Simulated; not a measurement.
Calculated with an electronic-structure code: ReB2, vacancy hop by nudged elastic band

Input:

```yaml
crystal:
  lattice:
    - [2.889318, 5.00444, 0.0]
    - [-2.889318, 5.00444, 0.0]
    - [0.0, 0.0, 7.450457]
  atoms:
    - { symbol: Re, position: [0.16249986, 0.17299708, 0.25488492] }
    - { symbol: Re, position: [0.33878105, 0.3306788, 0.74740632] }
    - { symbol: B, position: [0.16504049, 0.1651047, 0.54654899] }
    - { symbol: B, position: [0.32986049, 0.33039891, 0.05194173] }
    - { symbol: B, position: [0.16902442, 0.16380194, 0.95242301] }
    - { symbol: Re, position: [0.15980939, 0.6734883, 0.24642582] }
    - { symbol: Re, position: [0.33255475, 0.84002096, 0.75440664] }
    - { symbol: B, position: [0.16835921, 0.66843327, 0.54644823] }
    - { symbol: B, position: [0.3366684, 0.83660267, 0.04941522] }
    - { symbol: B, position: [0.16431486, 0.67088028, 0.95678256] }
    - { symbol: B, position: [0.33439219, 0.83614072, 0.45513791] }
    - { symbol: Re, position: [0.67009359, 0.16045435, 0.25106894] }
    - { symbol: Re, position: [0.83539471, 0.33469592, 0.75710265] }
    - { symbol: B, position: [0.66597422, 0.16475389, 0.54878098] }
    - { symbol: B, position: [0.8386981, 0.32960584, 0.04626357] }
    - { symbol: B, position: [0.66720278, 0.17035054, 0.95479567] }
    - { symbol: B, position: [0.82488715, 0.33697019, 0.4526423] }
    - { symbol: Re, position: [0.67836575, 0.6652673, 0.25064647] }
    - { symbol: Re, position: [0.83530455, 0.83066463, 0.74743673] }
    - { symbol: B, position: [0.66989972, 0.6712828, 0.54571677] }
    - { symbol: B, position: [0.83124318, 0.83892042, 0.04981202] }
    - { symbol: B, position: [0.66824219, 0.66731242, 0.95726306] }
    - { symbol: B, position: [0.83119758, 0.84061525, 0.45167043] }
kpoints:
  mp_grid: { grid: [3, 3, 2] }
magnetization:
  spin_polarized: false
scf:
  occupations: { method: fermi_dirac, width: 0.1 }
hamiltonian:
  pseudopotentials: { kind: paw }
  xc: pbe
basis:
  ecutwfc: 420
neb:
  images: 3
  relax_end_points: true
  climbing: true
  f_tol: 0.05
  max_iterations: 40
  order_check: false
  final_atoms:
    - { symbol: Re, position: [0.16249986, 0.17299708, 0.25488492] }
    - { symbol: Re, position: [0.33878105, 0.3306788, 0.74740632] }
    - { symbol: B, position: [0.16504049, 0.1651047, 0.54654899] }
    - { symbol: B, position: [0.32986049, 0.33039891, 0.05194173] }
    - { symbol: B, position: [0.16902442, 0.16380194, 0.95242301] }
    - { symbol: Re, position: [0.15980939, 0.6734883, 0.24642582] }
    - { symbol: Re, position: [0.33255475, 0.84002096, 0.75440664] }
    - { symbol: B, position: [0.16835921, 0.66843327, 0.54644823] }
    - { symbol: B, position: [0.3366684, 0.83660267, 0.04941522] }
    - { symbol: B, position: [0.16431486, 0.67088028, 0.95678256] }
    - { symbol: B, position: [0.33439219, 0.83614072, 0.45513791] }
    - { symbol: Re, position: [0.67009359, 0.16045435, 0.25106894] }
    - { symbol: Re, position: [0.83539471, 0.33469592, 0.75710265] }
    - { symbol: B, position: [0.3307867, 0.33128598, 0.44975542] }
    - { symbol: B, position: [0.8386981, 0.32960584, 0.04626357] }
    - { symbol: B, position: [0.66720278, 0.17035054, 0.95479567] }
    - { symbol: B, position: [0.82488715, 0.33697019, 0.4526423] }
    - { symbol: Re, position: [0.67836575, 0.6652673, 0.25064647] }
    - { symbol: Re, position: [0.83530455, 0.83066463, 0.74743673] }
    - { symbol: B, position: [0.66989972, 0.6712828, 0.54571677] }
    - { symbol: B, position: [0.83124318, 0.83892042, 0.04981202] }
    - { symbol: B, position: [0.66824219, 0.66731242, 0.95726306] }
    - { symbol: B, position: [0.83119758, 0.84061525, 0.45167043] }
```

The command:

```bash
dft run input.yaml --threads 4 --pin off --max-ram 8192MiB --backend cpu --events-out ev --progress --plain --runs-dir out
```

Origin of the cell: a database entry, scaled a little.

The cell is 2×2×1 cells of ReB2 with one B taken out; atom 14 (B) hops into the empty site, 1.83 Å away before the end points are relaxed. All atoms were shaken by about 0.02 Å first.

Output (shortened):

```
SCF iter   1: F=—  HF=-89290.706937 eV  Δρ=1.15e-2  dr2=8.85e-1  defer=20
SCF iter   2: F=—  HF=-89290.655157 eV  Δρ=6.70e-3  dr2=3.69e-1  defer=30
SCF iter   3: F=—  HF=-89290.617913 eV  Δρ=1.07e-3  dr2=9.90e-3  defer=30
SCF iter   4: F=—  HF=-89290.616915 eV  Δρ=2.59e-4  dr2=2.59e-4  defer=30
SCF iter   5: F=—  HF=-89290.616891 eV  Δρ=5.90e-5  dr2=2.16e-5  defer=30
SCF iter   6: F=—  HF=-89290.616688 eV  Δρ=1.27e-5  dr2=4.88e-7  defer=78
SCF iter   7: F=-89290.616688 eV  HF=-89290.616688 eV  Δρ=2.96e-6  dr2=3.02e-8
NEB iter   1: max|band force component| = 1.037e0 eV/Å  barrier→ = 1.1900 eV  barrier← = 1.1900 eV  Δτ_max = 0.0402 Å  (47 SCF iters)
NEB iter   2: max|band force component| = 1.262e-1 eV/Å  barrier→ = 1.1175 eV  barrier← = 1.1175 eV  CI = image 2  Δτ_max = 0.0066 Å  (18 SCF iters)
NEB iter   3: max|band force component| = 4.511e-2 eV/Å  barrier→ = 1.1133 eV  barrier← = 1.1133 eV  CI = image 2  Δτ_max = 0.0000 Å  (18 SCF iters)
--- NEB band (5 images, 3 band iterations, 83 SCF iterations, 56 more in tests of the images' electronic states and relaxations of end points) ---
  forward barrier  = 1.113295 eV
  backward barrier = 1.113302 eV
  lagrangian_above_aufbau_ev (what the smearing adds, to first order; not taken off the barriers): saddle image -0.074624 eV, end points -0.074642 and -0.074718 eV
  climbing image's point = of an order that was not read
  energies are F+E_penalty+E_count in eV, relative to image 0
  image     s (Å)  Δ vs image 0  max|band force component| (eV/Å)
      0    0.0000      0.000000                                 —
      1    0.4546      0.601628                          4.483e-2
  *   2    0.9091      1.113295                          4.021e-2
      3    1.3637      0.601483                          4.511e-2
      4    1.8184     -0.000006                                 —
```

The converged band:

```csv
image,path over all atoms (Å),ΔF (eV),B x,y,z (Å)
0,0.00,0.000,1.45,4.19,4.08
1,0.45,0.602,1.09,3.98,3.91
2,0.91,1.113,0.72,3.76,3.73
3,1.36,0.601,0.35,3.55,3.56
4,1.82,0.000,-0.01,3.34,3.39
```

Highest image (2), forces in eV/Å:

```xyz
23
Lattice="2.889 5.004 0.000 -2.889 5.004 0.000 0.000 0.000 7.450" Properties=species:S:1:pos:R:3:forces:R:3 pbc="T T T" image=2
Re    0.009    1.679    1.868    0.011   -0.003   -0.021
Re   -0.033    3.328    5.613    0.000    0.000   -0.040
B    -0.002    1.668    4.092    0.017    0.013    0.012
B    -0.002    3.346    0.388   -0.010   -0.006    0.023
B    -0.011    1.676    7.120   -0.025   -0.021    0.001
Re   -1.440    4.189    1.868    0.003    0.011   -0.021
Re   -1.461    5.840    5.602    0.034    0.020   -0.026
B    -1.455    4.185    4.092    0.020    0.009    0.012
B    -1.454    5.844    0.364   -0.038   -0.022    0.031
B    -1.453    4.174    7.120   -0.030   -0.011    0.001
B    -1.442    5.851    3.395    0.027    0.015    0.012
Re    1.472    4.197    1.854    0.000    0.000    0.040
Re    1.430    5.846    5.599   -0.012    0.003    0.021
B     0.719    3.763    3.733    0.000    0.000    0.000
B     1.450    5.850    0.347    0.025    0.021   -0.001
B     1.441    4.179    7.079    0.010    0.005   -0.023
B     1.441    5.858    3.375   -0.017   -0.013   -0.012
Re    0.011    6.690    1.865   -0.033   -0.019    0.026
Re   -0.010    8.341    5.599   -0.003   -0.012    0.021
B    -0.008    6.679    4.072   -0.027   -0.016   -0.012
B     0.003    8.356    0.347    0.030    0.011   -0.001
B     0.004    6.686    7.103    0.038    0.022   -0.031
B     0.005    8.344    3.375   -0.020   -0.008   -0.012
```

Barrier of this path: 1.11 eV forwards, 1.11 eV backwards, after 3 band iterations.

Caveats: no moments, though an odd count or open d shells may carry them; no spin-orbit coupling, though heavy elements are present; the k mesh is coarse if the cell is a metal; a small cell with a neutral vacancy and no spin, whose shape can make like sites unlike; the cell is held at a rescaled volume, and strain moves barriers; the hop was drawn among near neighbours and need not be the easiest path; few images and a loose tolerance, and neither the top nor the ends were tested for their order.

Time: 74 s on 4 threads of Intel(R) Xeon(R) 6975P-C (Granite Rapids), with other jobs on the host, peak memory 1.5 GiB, from the program's own first density.
